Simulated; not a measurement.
# ScF3 (Pm-3m): settings compared

The runs below take ScF3 through band structure, phonons, with PBE, LDA, PBE+U.

All numbers are computed with an electronic-structure code; they aren't measurements. Logs are shortened: lines on timing, memory, paths and dates and some standing lists are left out, and cuts for length are marked.

## (1) The crystal as given

It takes space group Pm-3m (No. 221, cubic). The conventional cell has a = 4.012 Å, b = 4.012 Å, c = 4.012 Å, α = 90.00°, β = 90.00°, γ = 90.00°. Sc (site symmetry m-3m) has 6 F at 2.01 Å as nearest neighbours. F (site symmetry 4/mmm) has 2 Sc at 2.01 Å as nearest neighbours.

## (2) Band structure, PBE

Input file input.yaml:

```yaml
crystal:
  lattice:
    - [4.01245, 0.0, 0.0]
    - [0.0, 4.01245, 0.0]
    - [0.0, 0.0, 4.01245]
  atoms:
    - { symbol: Sc, position: [0.0, 0.0, 0.0] }
    - { symbol: F, position: [0.0, 0.0, 0.5] }
    - { symbol: F, position: [0.0, 0.5, 0.0] }
    - { symbol: F, position: [0.5, 0.0, 0.0] }
hamiltonian:
  xc: pbe
  pseudopotentials: { kind: nc, source: spms }
kpoints:
  mp_grid: { grid: [7, 7, 7] }
  band_path:
    path:
      - [[0.0, 0.0, 0.0], [0.0, 0.5, 0.0], [0.5, 0.5, 0.0], [0.0, 0.0, 0.0], [0.5, 0.5, 0.5], [0.0, 0.5, 0.0]]
      - [[0.5, 0.5, 0.0], [0.5, 0.5, 0.5]]
    npoints: 14
scf:
  occupations: { method: fermi_dirac, width: 0.05 }
  n_extra_bands: 10
output:
  forces: true
  stress: true
  eigenvalues: true
  fatbands: false
```

Potentials or basis: SPMS NC.

The run is started by

```console
> dft run input.yaml --threads 2 --pin off --max-ram 5120MiB --backend cpu --events-out ev --progress --plain --runs-dir out
```

Standard output:

```text
Warning: RAYON_NUM_THREADS=2 ignored (pool sized by the plan → 2); use --threads N
scf.n_extra_bands = 10 over 16 filled bands (N_el = 32.0): the run solves 26 bands
Engine: dft, aarch64-unknown-linux-gnu
Pseudopotentials: kind: nc
Pseudopotential: Sc, nc, valence charge 11, recommended cutoff 544.22772491976 eV (normal), Sc.nc.paw
Pseudopotential: F, nc, valence charge 7, recommended cutoff 1006.821291101556 eV (normal), F.nc.paw
Functional definition: PBE
  parameter kappa = 0.804
  parameter beta = 0.06672455060314922
  exchange = pbe_x(kappa = kappa, mu = beta*pi^2/3)
  correlation = pbe_c(beta = beta)
Crystal: 4 atoms, lattice volume = 64.599 Å³
Basis set: ecut = 1006.821291101556 eV, 4697 PW (Γ), exchange–correlation on 90×90×90 points (8 copies of the dense FFT grid, shifted against one another)
Bands: 26, of which v1, the nominal top of the filled ones, is band 16 counted from 1 (15 counted from 0)
Symmetry: 48 space group operations
Space group: Pm-3m (ITA 221), of the structure as read, at distance tolerance 4.0e-5 Å
k-points: 20 of 343
Non-local potential: Sc, projectors of the file, l = 0: 2, l = 1: 2, l = 2: 2
Non-local potential: F, projectors of the file, l = 0: 2, l = 1: 2, l = 2: 1
Initial density: superposition of atomic densities (chi_scale 0.1, normalization cell, long waves kept (reshape's long-wave potential 0.01 eV rms))
Initial wavefunctions: pseudopotential atomic-orbital guess
Functional: x = pbe(κ = 0.804, μ = 0.2195149727645171), c = pbe(β = 0.06672455060314922)
SCF iter   1: F=—  HF=-3332.760128 eV  |F-HF|=—  |Δ(HF+E_count)|=         —  Δρ=8.24e-2  dr2=4.91e0  ethr=3.10e-3  ⟨swp⟩=6.8  Hψ=2954  notcnv=0
preconditioner: auto → Resta (q_TF=auto, 2.427 Å⁻¹)  ε∞=3.0  [insulator: Δε(μ)=3.555 eV  Ē_g=15.933 eV  σ=0.050 eV  W_gap=1.00  n_scr=18 (ndim 8)  ℏωp=22.6 eV  f_vac=0.185  D(μ)=0.00/eV (n_scr^D=0)  ε∞_Penn≈3.0]
SCF iter   2: F=—  HF=-3331.461150 eV  |F-HF|=—  |Δ(HF+E_count)|=    1.30e0  Δρ=3.11e-2  dr2=7.00e-1  ethr=3.10e-3  ⟨swp⟩=4.0  Hψ=1327  notcnv=0  defer=74
SCF iter   3: F=—  HF=-3331.265421 eV  |F-HF|=—  |Δ(HF+E_count)|=   1.96e-1  Δρ=1.30e-2  dr2=1.64e-1  ethr=2.19e-3  ⟨swp⟩=2.7  Hψ=804  notcnv=0  defer=74
SCF iter   4: F=—  HF=-3331.231945 eV  |F-HF|=—  |Δ(HF+E_count)|=   3.35e-2  Δρ=4.30e-3  dr2=1.71e-2  ethr=5.13e-4  ⟨swp⟩=3.5  Hψ=989  notcnv=0  defer=74
SCF iter   5: F=—  HF=-3331.237300 eV  |F-HF|=—  |Δ(HF+E_count)|=   5.36e-3  Δρ=1.03e-3  dr2=6.34e-4  ethr=5.34e-5  ⟨swp⟩=2.5  Hψ=920  notcnv=0  defer=70
SCF iter   6: F=—  HF=-3331.238345 eV  |F-HF|=—  |Δ(HF+E_count)|=   1.05e-3  Δρ=2.24e-4  dr2=4.09e-5  ethr=1.98e-6  ⟨swp⟩=2.8  Hψ=938  notcnv=0  defer=70
SCF iter   7: F=—  HF=-3331.238334 eV  |F-HF|=—  |Δ(HF+E_count)|=   1.11e-5  Δρ=6.37e-5  dr2=1.88e-6  ethr=1.28e-7  ⟨swp⟩=2.5  Hψ=891  notcnv=0  defer=70
SCF iter   8: F=-3331.238334 eV  HF=-3331.238334 eV  |F-HF|=7.35e-8  |Δ(HF+E_count)|=   2.41e-7  Δρ=9.08e-6  dr2=4.80e-8  ethr=3.13e-10  ⟨swp⟩=13.2  Hψ=3702  notcnv=0
SCF 1 converged in 8 iterations: F = -3331.238334 eV  dr2 = 4.80e-8
NSCF: frozen V_eff on 86 k-points
SCF converged after 8 iterations
Free energy (F): -3331.238334 eV
Harris-Foulkes:  -3331.238334 eV  (|F-HF|=7.35e-8)
Internal energy: -3331.238334 eV  (E = F + TS)
E sigma→0 (E₀):  -3331.238334 eV
Fermi energy:    3.034541 eV
--- Per-component energies (eV) ---
  E_band       = -387.578102
  E_kinetic    = 1754.994104
  E_local      = -4040.191420  (includes V_loc(G=0)·N_el)
  E_nonlocal   = 125.332850
  E_hartree    = 1251.357433
  E_xc         = -671.465364
  E_vxc        = -730.427049  (∫ρ·V_xc dr)
  E_ewald      = -1751.265938
  E_smearing   = -0.000000  (= −TS)
  E_closure    = -0.000000  (closes the sum)
  Σ components = -3331.238334   (vs F -3331.238334, Δ=0.00e0)
--- Forces (eV/Å), atoms counted from 1 ---
  atom   1  Sc    -0.00000000    -0.00000000    -0.00000000
  atom   2  F      0.00000000     0.00000000    -0.00000000
  atom   3  F      0.00000000    -0.00000000     0.00000000
  atom   4  F      0.00000000    -0.00000000     0.00000000
  max |Σ_I F_I| component: 1.08e-28 eV/Å
--- Stress (GPa, compression-positive) ---
        3.592982       0.000000      -0.000000
       -0.000000       3.592982       0.000000
        0.000000       0.000000       3.592982
  P = ⅓ Tr σ = 3.5930 GPa (35.930 kbar)
--- Band table (eV; the first three rows and the last of 20) ---
  k-point 0: bands = ["-46.0519", "-24.7257", "-24.7257", "-24.7257", "-20.1601", "-19.9002", "-19.9002", "-1.9190", "-1.9190", "-1.9190", "-0.7716", "-0.7716", "-0.7716", "-0.7396", "-0.7396", "-0.7396", "6.2257", "6.2257", "6.2257", "7.7510", "7.8804", "7.8804", "16.0777", "16.0777", "16.9304", "16.9304"]
  k-point 1: bands = ["-46.0510", "-24.8158", "-24.7249", "-24.7249", "-20.1135", "-19.8992", "-19.7764", "-2.1276", "-1.8960", "-1.8960", "-0.9485", "-0.8566", "-0.8566", "-0.7942", "-0.7486", "-0.7486", "6.2330", "6.3899", "6.3899", "7.8857", "7.9841", "8.2702", "14.7832", "16.2758", "17.0048", "17.0048"]
  k-point 2: bands = ["-46.0490", "-25.0014", "-24.7231", "-24.7231", "-20.0789", "-19.8971", "-19.4386", "-2.6895", "-1.8278", "-1.8278", "-1.2450", "-1.0775", "-1.0775", "-0.8446", "-0.7462", "-0.7462", "6.2493", "6.7570", "6.7570", "7.8971", "8.5241", "9.1612", "13.1741", "16.7691", "17.2569", "17.2569"]
  k-point 19: bands = ["-46.0385", "-25.1271", "-25.1264", "-25.1264", "-19.1575", "-19.1443", "-19.1443", "-3.1972", "-3.1233", "-3.1233", "-2.3644", "-2.3450", "-2.3450", "-0.2470", "-0.2470", "-0.2302", "7.7166", "7.7261", "7.7261", "10.5167", "10.5167", "11.7651", "13.9788", "14.6378", "14.6378", "15.9754"]
```

Run time: 8.4 s. Hardware: 2 threads of Arm Neoverse V1, shared host; peak memory 0.5 GiB.

What came out:

```yaml
Free_energy: -3331.2383 eV
Pressure: 3.6 GPa
Band_gap_on_the_k_mesh: 6.46 eV, indirect (least direct gap 6.97 eV)
Band_gap_along_the_path: 6.43 eV, indirect (least direct gap 6.97 eV)
```

Levels at the corners of the path, in eV from the valence-band top:
```csv
point,band 12,band 13,band 14,band 15,band 16,band 17,band 18,band 19,band 20,band 21
Γ,-0.57,-0.57,-0.54,-0.54,-0.54,6.43,6.43,6.43,7.95,8.08
X,-1.12,-1.12,-0.69,-0.54,-0.54,6.46,7.30,7.30,8.11,9.34
M,-1.10,-1.10,-0.93,-0.93,0.00,7.33,7.33,7.95,8.77,10.86
Γ,-0.57,-0.57,-0.54,-0.54,-0.54,6.43,6.43,6.43,7.95,8.08
R,-2.21,-2.21,0.00,0.00,0.00,8.00,8.00,8.00,10.86,10.86
X,-1.12,-1.12,-0.69,-0.54,-0.54,6.46,7.30,7.30,8.11,9.34
M,-1.10,-1.10,-0.93,-0.93,0.00,7.33,7.33,7.95,8.77,10.86
R,-2.21,-2.21,0.00,0.00,0.00,8.00,8.00,8.00,10.86,10.86
```

## (3) Phonons, LDA

Input file input.yaml:

```yaml
crystal:
  lattice:
    - [4.01245, 0.0, 0.0]
    - [0.0, 4.01245, 0.0]
    - [0.0, 0.0, 4.01245]
  atoms:
    - { symbol: Sc, position: [0.0, 0.0, 0.0] }
    - { symbol: F, position: [0.0, 0.0, 0.5] }
    - { symbol: F, position: [0.0, 0.5, 0.0] }
    - { symbol: F, position: [0.5, 0.0, 0.0] }
hamiltonian:
  xc: lda
  pseudopotentials: { kind: paw }
kpoints:
  mp_grid: { grid: [6, 6, 6] }
scf:
  occupations: { method: fixed }
phonons:
  method: dfpt
  dielectric: true
  rigid_motions: translations
```

Potentials or basis: built-in PAW.

The run is started by

```console
> dft run input.yaml --threads 2 --pin off --max-ram 5120MiB --backend cpu --events-out ev --progress --plain --runs-dir out
```

Standard output:

```text
Warning: RAYON_NUM_THREADS=2 ignored (pool sized by the plan → 2); use --threads N
[... 1 set-up line as earlier in the session ...]
Pseudopotentials: kind: paw
Pseudopotential: Sc, paw, valence charge 11, recommended cutoff 420 eV (normal), Sc.paw
Pseudopotential: F, paw, valence charge 7, recommended cutoff 420 eV (normal), F.paw
Functional definition: SPW92
  exchange = slater_x
  correlation = pw_c
Crystal: 4 atoms, lattice volume = 64.599 Å³
Basis set: ecut = 420 eV, 1237 PW (Γ), exchange–correlation on 54×54×54 points (8 copies of the dense FFT grid, shifted against one another)
Bands: 20, of which v1, the nominal top of the filled ones, is band 16 counted from 1 (15 counted from 0)
[... 1 set-up line as earlier in the session ...]
k-points: 80 of 216 (irreducible under 2 space group operations, time reversal used)
Non-local potential: Sc, projectors of the file, l = 0: 3, l = 1: 2, l = 2: 3, l = 3: 1
[... 1 set-up line as earlier in the session ...]
PAW form: soft (Blöchl's): semilocal exchange-correlation on the pseudo side does not see the compensation charge
PAW frozen core: Sc, regenerated for the run's functional, and the local potential with it (the file was generated under x = pbe(κ = 0.804, μ = 0.2195149727645171), c = pbe(β = 0.06672455060314922))
PAW frozen core: F, regenerated for the run's functional, and the local potential with it (the file was generated under x = pbe(κ = 0.804, μ = 0.2195149727645171), c = pbe(β = 0.06672455060314922))
PAW one-centre angular grid: Sc, 590 points (default); XC on 64 Gauss nodes
PAW one-centre angular grid: F, 110 points (default); XC on 64 Gauss nodes
Initial density: superposition of atomic densities (neutral atoms: chi_scale 0, normalization atom), corrected by the library's trained network
[... 1 set-up line as earlier in the session ...]
Functional: x = slater, c = lda
SCF iter   1: F=—  HF=-4477.827803 eV  |F-HF|=—  |Δ(HF+E_count)|=         —  Δρ=1.81e-2  dr2=1.53e-1  ethr=1.77e-3  ⟨swp⟩=3.5  Hψ=6613  notcnv=0  defer=102
preconditioner: auto → Resta (q_TF=auto, 2.427 Å⁻¹)  ε∞=3.2  [insulator: Δε(μ)=5.911 eV  Ē_g=16.903 eV  n_scr=18 (ndim 8)  ℏωp=25.3 eV  f_vac=0.292  ε∞_Penn≈3.2]
SCF iter   2: F=—  HF=-4477.788783 eV  |F-HF|=—  |Δ(HF+E_count)|=   3.90e-2  Δρ=5.95e-3  dr2=9.16e-3  ethr=4.78e-4  ⟨swp⟩=2.0  Hψ=3133  notcnv=0  defer=127
SCF iter   3: F=—  HF=-4477.786104 eV  |F-HF|=—  |Δ(HF+E_count)|=   2.68e-3  Δρ=1.91e-3  dr2=1.32e-3  ethr=2.86e-5  ⟨swp⟩=2.0  Hψ=2509  notcnv=0  defer=131
SCF iter   4: F=—  HF=-4477.785711 eV  |F-HF|=—  |Δ(HF+E_count)|=   3.93e-4  Δρ=3.12e-4  dr2=5.00e-5  ethr=4.12e-6  ⟨swp⟩=2.0  Hψ=2967  notcnv=0  defer=145
SCF iter   5: F=—  HF=-4477.785706 eV  |F-HF|=—  |Δ(HF+E_count)|=   5.15e-6  Δρ=3.98e-5  dr2=1.34e-6  ethr=1.56e-7  ⟨swp⟩=2.0  Hψ=2397  notcnv=0  defer=7
SCF iter   6: F=—  HF=-4477.785710 eV  |F-HF|=—  |Δ(HF+E_count)|=   4.64e-6  Δρ=1.32e-5  dr2=1.43e-7  ethr=4.20e-9  ⟨swp⟩=2.5  Hψ=2509  notcnv=0  defer=4
SCF iter   7: F=—  HF=-4477.785710 eV  |F-HF|=—  |Δ(HF+E_count)|=   1.39e-7  Δρ=2.92e-6  dr2=6.93e-9  ethr=4.47e-10  ⟨swp⟩=2.2  Hψ=2566  notcnv=0  defer=4
SCF iter   8: F=-4477.785710 eV  HF=-4477.785710 eV  |F-HF|=5.09e-11  |Δ(HF+E_count)|=   2.12e-8  Δρ=4.42e-7  dr2=9.46e-11  ethr=1.00e-12  ⟨swp⟩=6.1  Hψ=9579  notcnv=0
SCF 1 converged in 8 iterations: F = -4477.785710 eV  dr2 = 9.46e-11
DFPT response loops at Γ: preconditioner auto → none (the input reference at scf.mixing.eps_inf says where Resta's filter doesn't serve); β = 0.50; Broyden in place of MSR1
SCF converged after 8 iterations
Free energy (F): -4477.785710 eV
Harris-Foulkes:  -4477.785710 eV  (|F-HF|=5.09e-11)
Internal energy: -4477.785710 eV  (E = F + TS)
E sigma→0 (E₀):  -4477.785710 eV
Fermi energy:    -0.612450 eV
--- Per-component energies (eV) ---
  E_band       = -397.296147
[... 24 lines left out ...]
  ε∞ (high-frequency dielectric tensor):
        2.267944     0.000000     0.000000
        0.000000     2.267944     0.000000
        0.000000     0.000000     2.267944
  ε⁰ (static dielectric tensor: ions relaxed, cell fixed):
        8.098835     0.000000     0.000000
        0.000000     8.098835     0.000000
        0.000000     0.000000     8.098835
  ε⁰ − ε∞ (ionic part):
        5.830891     0.000000     0.000000
        0.000000     5.830891     0.000000
        0.000000     0.000000     5.830891
  softest optical mode at Γ: 136.29 cm⁻¹; the repairs (sum rule, projections) moved no ω² at Γ by more than (1.98 cm⁻¹)²
  Born effective charges Z* (e; rows j = field, columns β = displacement):
    site 0:
         3.97403    0.00000    0.00000
        -0.00000    3.97403    0.00000
         0.00000    0.00000    3.97403
    site 1:
        -0.64059    0.00000    0.00000
         0.00000   -0.64059    0.00000
         0.00000    0.00000   -2.69285
    site 2:
        -0.64059    0.00000    0.00000
         0.00000   -2.69285    0.00000
         0.00000    0.00000   -0.64059
    site 3:
        -2.69285    0.00000    0.00000
         0.00000   -0.64059    0.00000
         0.00000    0.00000   -0.64059
  Z* charge neutrality: 3.094e-5 e pre-enforcement
  k-mesh period / interband length: 24.1 Å / 1.09 Å = 22.16 at k = (0.0000, 0.0000, 0.0000), direct gap 6.752 eV — 14 or more, which is no proof of convergence
  optical modes at Γ without the LO–TO term, one row a degenerate level:
      ω (cm⁻¹)  modes    IR ((D/Å)²/amu)
        136.29      3             0.0000
        198.22      3            12.5233
        441.80      3            41.1981
  optical modes at Γ + LO–TO along q̂ = [1.0000, 0.0000, 0.0000]:
      ω (cm⁻¹)  modes    IR ((D/Å)²/amu)
        136.29      3             0.0000
        198.22      2             8.3489
        251.85      1             0.5932
        441.80      2            27.4654
        657.06      1            17.3139
  optical modes at Γ + LO–TO along q̂ = [0.0000, 1.0000, 0.0000]:
      ω (cm⁻¹)  modes    IR ((D/Å)²/amu)
        136.29      3             0.0000
        198.22      2             8.3489
        251.85      1             0.5932
        441.80      2            27.4654
        657.06      1            17.3139
  optical modes at Γ + LO–TO along q̂ = [0.0000, 0.0000, 1.0000]:
      ω (cm⁻¹)  modes    IR ((D/Å)²/amu)
        136.29      3             0.0000
        198.22      2             8.3489
        251.85      1             0.5932
        441.80      2            27.4654
        657.06      1            17.3139
```

second_order_force_constants.tsv:

```text
# format = dft-second-order-force-constants/2
# a1_ang = 4.01245e0 0e0 0e0
# a2_ang = 0e0 4.01245e0 0e0
[... 80 lines left out ...]
1	0	0	0	0	0	-4.0016787325192144e-1	-2.2236079016338512e-23	-3.442277682041122e-24	2.2930363387632577e-23	-4.0016787325192144e-1	0e0	-9.693522515750253e-25	0e0	-7.63209430233735e0
1	1	0	0	0	1	1.6465465878152266e0	-1.036459478843932e-24	2.223047912670864e-24	-1.0364594788439334e-24	1.6465465878152266e0	-0e0	2.223047912670864e-24	-0e0	1.0822510269969712e1
[... 8 lines left out ...]
3	2	0	0	0	2	-1.5952079838161808e0	-1.866111793166524e-24	6.85008981748331e-25	2.9791521520140877e-25	-1.5952079838161808e0	0e0	4.178985673941147e-25	0e0	3.4882926925287566e-1
3	3	0	0	0	3	1.0822510269969712e1	1.485004357071587e-23	-1.0856745868450533e-24	1.485004357071587e-23	1.6465465878152266e0	-0e0	-1.085674586845053e-24	-0e0	1.6465465878152266e0
```

Run time: 32 s. Hardware: 2 threads of Arm Neoverse V1, shared host; peak memory 0.65 GiB.

Results:

| Property | Result |
| --- | --- |
| Free energy | -4477.7857 eV |
| Band gap on the k mesh | 6.21 eV, indirect (least direct gap 6.75 eV) |
| Electronic dielectric tensor (diagonal) | 2.27 |
| Born charges (mean of the diagonal) | Sc +3.97; F -1.32 e |
| Highest phonon frequency at Γ, LO-TO splitting left out | 442 cm⁻¹ |
| Static dielectric tensor (diagonal) | 8.10 |

Phonon frequencies in cm⁻¹ (negative: imaginary):
```csv
q point,frequencies
"(0.000, 0.000, 0.000)",0 0 0 136 136 136 198 198 198 442 442 442
```

Electronic dielectric tensor:
```
2.27 0.00 0.00
0.00 2.27 0.00
0.00 0.00 2.27
```

Born effective charge tensors (e):
atom 1, Sc
```
3.97 0.00 0.00
0.00 3.97 0.00
0.00 0.00 3.97
```
atom 2, F
```
-0.64  0.00  0.00
 0.00 -0.64  0.00
 0.00  0.00 -2.69
```
atom 3, F
```
-0.64  0.00  0.00
 0.00 -2.69  0.00
 0.00  0.00 -0.64
```
atom 4, F
```
-2.69  0.00  0.00
 0.00 -0.64  0.00
 0.00  0.00 -0.64
```

Static dielectric tensor, electrons and zone-centre modes:
```
8.10 0.00 0.00
0.00 8.10 0.00
0.00 0.00 8.10
```

Caveat: the PAW data sets come from PBE, with cores solved anew for the run's functional, which leaves a small shift of forces and pressure. A k mesh can miss the band edges.

## (4) Band structure, PBE+U

Input file input.yaml:

```yaml
crystal:
  lattice:
    - [4.01245, 0.0, 0.0]
    - [0.0, 4.01245, 0.0]
    - [0.0, 0.0, 4.01245]
  atoms:
    - { symbol: Sc, position: [0.0, 0.0, 0.0] }
    - { symbol: F, position: [0.0, 0.0, 0.5] }
    - { symbol: F, position: [0.0, 0.5, 0.0] }
    - { symbol: F, position: [0.5, 0.0, 0.0] }
hamiltonian:
  xc: pbe
  pseudopotentials: { kind: paw }
  hubbard: { sites: [{ species: Sc, l: d, u_eff: 4.5 }] }
kpoints:
  mp_grid: { grid: [7, 7, 7] }
  band_path:
    path:
      - [[0.0, 0.0, 0.0], [0.0, 0.5, 0.0], [0.5, 0.5, 0.0], [0.0, 0.0, 0.0], [0.5, 0.5, 0.5], [0.0, 0.5, 0.0]]
      - [[0.5, 0.5, 0.0], [0.5, 0.5, 0.5]]
    npoints: 14
scf:
  occupations: { method: fermi_dirac, width: 0.05 }
  n_extra_bands: 10
output:
  forces: true
  stress: true
  eigenvalues: true
  fatbands: false
```

The run is started by

```console
> dft run input.yaml --threads 2 --pin off --max-ram 5120MiB --backend cpu --events-out ev --progress --plain --runs-dir out
```

It took 3.5 s on 2 threads of Arm Neoverse V1, shared host; peak memory 0.36 GiB.

It converged, with:

* Free energy: -4566.1409 eV
* Pressure: 7.2 GPa
* Band gap on the k mesh: 7.48 eV, indirect (least direct gap 8.01 eV)
* Band gap along the path: 7.45 eV, indirect (least direct gap 8.01 eV)

Levels at the corners of the path, in eV from the valence-band top:
| point | band 12 | band 13 | band 14 | band 15 | band 16 | band 17 | band 18 | band 19 | band 20 | band 21 |
| --- | --- | --- | --- | --- | --- | --- | --- | --- | --- | --- |
| Γ | -0.59 | -0.59 | -0.56 | -0.56 | -0.56 | 7.45 | 7.45 | 7.45 | 7.70 | 8.41 |
| X | -1.02 | -1.02 | -0.71 | -0.56 | -0.56 | 7.48 | 8.16 | 8.16 | 8.46 | 9.67 |
| M | -1.00 | -1.00 | -0.96 | -0.96 | 0.00 | 8.19 | 8.19 | 8.50 | 9.11 | 11.17 |
| Γ | -0.59 | -0.59 | -0.56 | -0.56 | -0.56 | 7.45 | 7.45 | 7.45 | 7.70 | 8.41 |
| R | -2.03 | -2.03 | 0.00 | 0.00 | 0.00 | 8.62 | 8.62 | 8.62 | 11.18 | 11.18 |
| X | -1.02 | -1.02 | -0.71 | -0.56 | -0.56 | 7.48 | 8.16 | 8.16 | 8.46 | 9.67 |
| M | -1.00 | -1.00 | -0.96 | -0.96 | 0.00 | 8.19 | 8.19 | 8.50 | 9.11 | 11.17 |
| R | -2.03 | -2.03 | 0.00 | 0.00 | 0.00 | 8.62 | 8.62 | 8.62 | 11.18 | 11.18 |

Eigenvalues of the final occupation matrices:
| site | spin | trace | eigenvalues |
| --- | --- | --- | --- |
| site 1 | 1 | 0.54 | 0.07 0.07 0.07 0.16 0.16 |

Caveat: the pressure holds a Pulay correction of +0.5 GPa for the finite cutoff.

## (5) The runs side by side

| task | level | potentials or basis | U | k mesh | cutoff (eV) | smearing | points for each segment of the path | hubbard projectors | double counting | gap on the mesh (eV) | pressure (GPa) |
| --- | --- | --- | --- | --- | --- | --- | --- | --- | --- | --- | --- |
| band structure | PBE | SPMS NC | - | 7 × 7 × 7 | 1007 | fermi-dirac 0.05 eV | 14 | - | - | 6.46 | 3.6 |
| phonons | LDA | built-in PAW | - | 6 × 6 × 6 | 420 | fixed | - | - | - | 6.21 | - |
| band structure | PBE+U | built-in PAW | Sc d U = 4.5 eV | 7 × 7 × 7 | 420 | fermi-dirac 0.05 eV | 14 | ortho-atomic (the default) | fll (the default) | 7.48 | 7.2 |

Alike in all rows: no spin polarisation; cell as given.

Caveats: the PAW data sets come from PBE, with cores solved anew for the run's functional, which leaves a small shift of forces and pressure (some runs).

Total energies depend on the potentials used, so only differences within one code and one set of settings carry meaning.
